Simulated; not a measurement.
## Relaxing VIr

Computed with an electronic-structure code, DFT PBE, scalar-relativistic, plane waves, PAW.

The start is a database structure of VIr, space group Cmmm (No. 65).

Input of the last, converged step (default PAW datasets):

```yaml
crystal:
  lattice:
    - [2.9147165492, -3.3805880469, 0.0]
    - [2.9147165492, 3.3805880469, 0.0]
    - [0.0, 0.0, 2.803839552]
  atoms:
    - { symbol: V, position: [0.2970564832, 0.2970564832, 0.0] }
    - { symbol: V, position: [0.7029435168, 0.7029435168, 0.0] }
    - { symbol: Ir, position: [0.7852746427, 0.2147253573, 0.5] }
    - { symbol: Ir, position: [0.2147253573, 0.7852746427, 0.5] }
basis:
  ecutwfc: 420
kpoints:
  mp_grid: { grid: [10, 10, 16] }
hamiltonian:
  xc: pbe
scf:
  occupations: { method: gaussian, width: 0.1 }
output:
  forces: true
  stress: true
  eigenvalues: true
relax:
  adjacent_minimum: "off"
  f_tol: 0.01
  max_steps: 80
  cell: { stress_tol: 0.05 }
```

Launched as:

```bash
dft run input.yaml --threads 1 --pin off --max-ram 2560MiB --backend cpu --events-out ev --progress --plain --runs-dir out
```

Time: 2 min on 1 thread of Intel(R) Xeon(R) Platinum 8488C (Sapphire Rapids) (shared host), peak memory 0.7 GiB.

The program printed at the end:

```
SCF converged after 8 iterations
Free energy (F): -29697.562965 eV
Harris-Foulkes:  -29697.562965 eV  (|F-HF|=7.28e-12)
Internal energy: -29697.549714 eV  (E = F + TS)
E sigma→0 (E₀):  -29697.556339 eV
Entropy (-TS):   -0.013252 eV (-3.313 meV/atom)
Fermi energy:    21.287098 eV
--- Per-component energies (eV) ---
  E_band       = -487.566777
  E_kinetic    = 1917.281821
  E_local      = -3987.005873  (includes V_loc(G=0)·N_el)
  E_nonlocal   = 52.000261
  E_hartree    = 1659.915809
  E_xc         = -797.908127
  E_vxc        = -932.379073  (∫ρ·V_xc dr)
  E_paw        = -20670.999669  (= ΣΔE_a)
  E_vpaw       = -857.296153  (= ΣTr[D̂ρ^β])
  E_aug_tail   = 0.000622  (compensation charges beyond the density's cutoff)
  E_ewald      = -7870.834557
  E_smearing   = -0.013252  (= −TS)
  E_closure    = 0.000000  (closes the sum)
  Σ components = -29697.562965   (vs F -29697.562965, Δ=0.00e0)
--- Forces (eV/Å), atoms counted from 1 ---
  atom   1  V      0.00032062     0.00000000     0.00000000
  atom   2  V     -0.00032062     0.00000000     0.00000000
  atom   3  Ir     0.00000000    -0.00092507     0.00000000
  atom   4  Ir     0.00000000     0.00092507     0.00000000
  max |Σ_I F_I| component: 6.94e-18 eV/Å
--- Stress (GPa, compression-positive) ---
       -0.007597       0.000000       0.000000
        0.000000       0.000068       0.000000
        0.000000       0.000000       0.009137
  P = ⅓ Tr σ = 0.0005 GPa (0.005 kbar)
--- Relaxed structure (4 steps of the walk, 4 accepted, 1 SCFs on fresh bases) ---
  F+E_penalty+E_count = -29697.56296509 eV   max|allowed force component| = 9.251e-4 eV/Å   (the final SCF, on the basis selected at the relaxed cell)
  cell:  # Å, volume = 55.2622 Å³
    - [2.909811, -3.375447, 0.000000]
    - [2.909811, 3.375447, 0.000000]
    - [0.000000, 0.000000, 2.813212]
  atoms:
    - { symbol: V, position: [0.296137, 0.296137, 0.000000] }
    - { symbol: V, position: [0.703863, 0.703863, 0.000000] }
    - { symbol: Ir, position: [0.784135, 0.215865, 0.5] }
    - { symbol: Ir, position: [0.215865, 0.784135, 0.5] }
```

Total energies depend on the potentials used, so only differences within one code and one set of settings carry meaning.

The result has space group Cmmm (No. 65). V has 1 V at 2.37 Å, 8 Ir at 2.66 Å and 2 V at 2.81 Å; Ir is coordinated by 8 V at 2.66 Å and 5 Ir at 2.81–2.95 Å.

Against the elements it lies at -0.53 eV/atom. Formation energies are uncorrected and refer to the elements' standard structures at the same level.

For metals, differences of a few meV/atom aren't resolved. Spin–orbit coupling is left out.

Symmetry constrained the relaxation, so the result can be a saddle point.